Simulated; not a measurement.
## Y under changes of volume

One of the cells (33.012 Å³/atom); the others are scaled copies at fixed shape and fractional positions:

```
CELL_PARAMETERS angstrom
3.64740 0.00000 0.00000
-1.82370 3.15874 0.00000
0.00000 0.00000 5.73060
ATOMIC_POSITIONS crystal
Y 0.66667 0.33333 0.75000
Y 0.33333 0.66667 0.25000
```

| Quantity | Value |
| --- | --- |
| Program | unnamed code |
| Functional | r2SCAN |
| Potentials or basis | all-electron LAPW, scalar-relativistic |
| Cutoff | 133 eV (chosen from the basis error) |
| Basis error allowed | 0.001 eV/atom |
| k mesh | 8 × 8 × 5 |
| Occupations | fermi-dirac, width 0.05 eV |
| Spin | no spin polarisation |

```tsv
volume (Å³/atom)	energy over the lowest point (meV/atom)	pressure (GPa)
31.031	26.58	3.5
31.691	14.13	2.5
32.351	5.75	1.6
33.012	1.15	0.7
33.672	0.00	-0.1
34.332	2.05	-0.9
34.992	?	?
```

Task: What does the run at 34.992 Å³/atom give?

Result: Energy over the lowest point 7.08 meV/atom; pressure -1.6 GPa.

Worked out: A Birch-Murnaghan fit of order 3 (a polynomial in V^(-2/3)) to the other rows has its minimum at 33.57 Å³/atom with B0 = V·E''(V) = 40 GPa and B' = 3.2 at fixed shape and positions, which overstates the stiffness. It gives 7.03 meV/atom at 34.992 Å³/atom, against the run's 7.08, and -dE/dV = -1.5 GPa, against -1.6.

Energies are extrapolated to zero smearing.

Cost: 7 timed runs behind this (r2SCAN single point; inputs of 2 atoms) took 6.1 to 6.6 s of wall time each (median 6.3 s), on one thread of Arm Neoverse V2. Launch command: `dft run input.yaml --threads 1 --pin off --max-ram 3072MiB --backend cpu --events-out ev --progress --plain --runs-dir out`. The hosts were shared, so the times are rough. The program was a development build.
